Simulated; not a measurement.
**Light or heavy electrons for an n-channel?**

Plane-wave DFT, PBE, scalar-relativistic PAW potentials, cutoff 420 eV, no spin-orbit coupling; no spin polarisation. Relaxed crystals whose conduction band edge is a single valley at Γ; masses by central differences along the Cartesian axes of the standard setting. A star marks a structure that wasn't matched here to a measured phase, so it may never have been made and needn't be stable; unstarred phases aren't always the most stable ones.

| crystal | gap (eV) | gap kind | m_x | m_y | m_z (mₑ) |
| --- | --- | --- | --- | --- | --- |
| ZnSe (F-43m) | 1.15 | direct | 0.0906 | 0.0906 | 0.0906 |
| Ga₂O₃ (C2/m) | 2.01 | indirect | 0.22 | 0.231 | 0.211 |
| Ga₂AsP (R3m)* | 0.73 | direct | 0.0564 | 0.0564 | 0.0618 |
| ZnS (F-43m) | 2.02 | direct | 0.168 | 0.168 | 0.168 |
| ZnO (P6_3mc) | 0.74 | direct | 0.137 | 0.137 | 0.138 |

Problem. Take a film 7 nm thick, normal along z, current along x, at 300 K. Work out the injection velocity, the density-of-states capacitance and the confinement shift.

Solution. For a non-degenerate gas v_T = √(2k_BT/πm_x) = 5.38×10⁶ cm/s ÷ √(m_x/mₑ); one valley with both spins has C_Q = e²√(m_x m_y)/πħ² = 66.9 μF/cm² × √(m_x m_y)/mₑ; hard walls lift the first subband by ħ²π²/(2m_z t²) = 376 meV nm² ÷ (t² m_z/mₑ).
| crystal | v_T (10⁷ cm/s) | C_Q (μF/cm²) | shift (meV) |
| --- | --- | --- | --- |
| ZnSe (F-43m) | 1.79 | 6.1 | 85 |
| Ga₂O₃ (C2/m) | 1.15 | 15.1 | 36 |
| Ga₂AsP (R3m)* | 2.27 | 3.8 | 124 |
| ZnS (F-43m) | 1.31 | 11.2 | 46 |
| ZnO (P6_3mc) | 1.45 | 9.2 | 56 |

Problem. With a gate oxide of 1 nm equivalent thickness (3.45 μF/cm²), which gives the most current per gate overdrive in the ballistic limit?

Solution. The gate capacitance is the series value C_G = 1/(1/C_ox + 1/C_Q), and the current goes as C_G v_T: Ga₂AsP (R3m)* 1.00, ZnSe (F-43m) 0.96, ZnO (P6_3mc) 0.89, ZnS (F-43m) 0.85, Ga₂O₃ (C2/m) 0.79 (relative). For an isotropic mass C_G v_T peaks where C_Q = C_ox, at about 0.05 mₑ. This measure doesn't part those within 10 % of the top value: Ga₂AsP (R3m)*, ZnSe (F-43m). C_Q is the degenerate value and v_T the non-degenerate one; at high drain bias only forward-going states fill, which halves C_Q, while degeneracy raises the velocity, so values within about 10 % of each other aren't ranked. Scattering and the charge centroid are left out, and so are side valleys, which confinement lifts less and can make the lowest. Semilocal functionals give gaps too small and so, as a rule, masses too light.

Cost: about 17 core-minutes for the runs cited, on Arm Neoverse V1, Intel Xeon Platinum 8488C (Sapphire Rapids), Intel Xeon Processor @ 2.70GHz (shared hosts).